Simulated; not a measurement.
The calculation used DFT PBE, scalar-relativistic, plane waves, PAW. Settings: cutoff 420 eV, Γ-centred meshes spaced at most about 0.3 Å⁻¹ (2π included), Gaussian smearing. No spin polarisation.

All energies are static (0 K, no zero-point motion).

Question: Order these relaxed structures of SnCl2 by energy, lowest first, with the energy over the lowest of them.
A.

```xyz
6
Lattice="6.8177 0.0000 0.0000 0.0000 6.8177 0.0000 0.0000 0.0000 4.0467" Properties=species:S:1:pos:R:3 pbc="T T T"
Sn    0.0000    0.0000    2.0233
Sn    3.4088    3.4088    2.0233
Cl    1.7756    5.1844    0.6576
Cl    5.0421    1.6332    0.6576
Cl    5.1844    5.0421    3.3890
Cl    1.6332    1.7756    3.3890
```

B.

```xyz
3
Lattice="5.1937 0.0000 0.0000 -2.5968 4.4978 0.0000 0.0000 0.0000 6.7599" Properties=species:S:1:pos:R:3 pbc="T T T"
Sn    0.0000    0.0000    3.3800
Cl    0.0000    2.9986    3.3800
Cl    2.5968    1.4993    3.3800
```

C.

```xyz
3
Lattice="3.6157 0.0000 0.0000 0.0000 3.6157 0.0000 0.0000 0.0000 7.6036" Properties=species:S:1:pos:R:3 pbc="T T T"
Sn    0.0000    0.0000    0.0000
Cl    1.8078    1.8078    1.6263
Cl    1.8078    1.8078    5.9773
```

Answer: A (0 meV/atom), C (53 meV/atom), B (366 meV/atom). Forms: A P-42_1m; C P4/mmm; B P6/mmm. Counting Cl atoms around Sn (those within 1.25 times the shortest such distance or 1.15 times the sum of covalent radii, 1.27 where that leaves under three; the shortest distance is added where it exceeds 1.18 times the sum of covalent radii): A has Sn 4; C has Sn 8 from 3.0 Å; B has Sn 6 from 3.0 Å. All come from invented guesses. The lowest form computed isn't among them: it has space group Pnma (No. 62), 30.7 Å³/atom, is reached from a cell as deposited in COD and lies 125 meV/atom below the best shown.

Weakly bound directions are ill-defined at this level, which has no dispersion term (P-42_1m, P4/mmm, P6/mmm), and this can change margins and order among such cells. Cells relaxed within their symmetry can be saddle points. Some candidate types were left out of the draw beforehand, so a known form may be missing.
